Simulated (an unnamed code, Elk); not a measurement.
Zn L3-edge absorption of ZnAg

```yaml
crystal:
  lattice:
    - [3.15600, 0.00000, 0.00000]
    - [0.00000, 3.15600, 0.00000]
    - [0.00000, 0.00000, 3.15600]
  atoms:
    - { symbol: Zn, position: [0.50000, 0.50000, 0.50000] }
    - { symbol: Ag, position: [0.00000, 0.00000, 0.00000] }
```

Atom numbers follow the list: Zn1, Ag2.

The cell is COD entry 9008800, as deposited and not checked against the literature; nothing was relaxed.

These are results of DFT, PBE, all-electron APW+lo, Dirac cores, scalar-relativistic bands with second-variational spin-orbit coupling (Elk 11.2.3 with local patches), not measurements.

Sampling and basis: a Γ-centred 9×9×9 k mesh, Fermi–Dirac smearing of 0.272 eV, R·Kmax = 8 on the mean sphere radius, lmax = 10, no spin polarisation; the unnamed code's LAPW agrees with Elk's plain run of this crystal in finding no gap (where the two part, Elk's levels and gaps are left out); second-variational spin–orbit splittings of p shells run somewhat low.

The Zn 2p shell is put among the bands by a local orbital, and Im ε is summed over dipole transitions between independent particles: no core hole and no many-body shifts, Lorentzian width 0.27 eV, then smoothed by a Gaussian of σ = 0.45 eV. The mean is that of the xx, yy and zz components. Energies count from the threshold (the core level to the lowest empty state), 993 eV on the Kohn–Sham scale; measured edges lie higher. Transitions from the deeper spin–orbit partner start 23.5 eV higher and lie outside the range shown. Heights depend on the basis, and the smearing of the occupations adds weight just under the threshold. Peak positions grow less certain, by 1 to 2 eV, past some 12 eV over an onset, and fine ripples come from the finite k mesh.

Intensity scaled to 100 at the maximum of the mean:

```
E − threshold (eV)  mean
              -1.4     4
              -0.3    15
               0.8    26
               1.8    45
               2.9    62
               3.9    55
               5.0    61
               6.1    50
               7.1    62
               8.2    54
               9.3    58
              10.3    74
              11.4    96
              12.5    99
              13.5    79
              14.6    68
              15.7    50
              16.7    80
              17.8    89
```

**Question.** List the distinct peaks of the mean spectrum (prominence of 5 units or more within this range), on the full energy grid.

**Answer.** 3.1 eV (62), 5.0 eV (61), 7.4 eV (62), 12.3 eV (100).

Wall times with 2 atoms in the input: unnamed code, 16 s, on one thread (processor not recorded). Time covers all that its run computed. The unnamed code was a development build.
